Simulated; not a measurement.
# LuGeAu, a database entry at a rescaled volume

```
Ge Lu Au
1.0
     4.40564    0.00000    0.00000
    -2.20282    3.81540    0.00000
     0.00000    0.00000    7.15952
Ge Lu Au
2 2 2
Direct
  0.33330 0.66670 0.28860
  0.66660 0.33330 0.78860
  0.00000 0.00000 0.99410
  0.00000 0.00000 0.49410
  0.33330 0.66670 0.70000
  0.66660 0.33330 0.20000
```

Single point with LDA, no spin polarisation. Cutoff 420 eV, PAW datasets, 9×9×5 Γ-centred k mesh, fermi-dirac filling (width 0.1 eV).

**Question.** What is the formation energy?

**Answer.** -0.81 eV an atom against the elements' usual phases (free molecules for gases, crystals otherwise, with no correction for O₂ or N₂), so it is bound against them; other compounds may still compete. Relaxing would lower it.

**Question.** Where is the largest force?

**Answer.** The largest is on Au5 (and as large on other atoms): 0.14 eV/Å, components (0.00, 0.00, -0.14). It makes 104° with the line to a nearest neighbour, Ge2 at 2.62 Å.

**Question.** What happens at the Fermi level?

**Answer.** It is a metal, with about 0.52 states/eV a cell as the mean within 0.25 eV of the Fermi level, mostly Lu d (52 %) and Ge p (20 %).

**Question.** Give the Bader charges.

**Answer.** Bader charges in e: Lu +1.56, Ge -0.35, Au -1.20. In the mean Lu gives up most and Au takes most.

Origin: a database entry at a rescaled volume.

Time and hardware: the run behind this (6 atoms in its input) took 1.7 min on one thread of Intel Xeon Platinum 8488C (Sapphire Rapids). Launch command: `dft run input.yaml --threads 1 --pin off --max-ram 2560MiB --backend cpu --events-out ev --progress --plain --runs-dir out`. The host was shared, so the time is rough. The program was a development build.
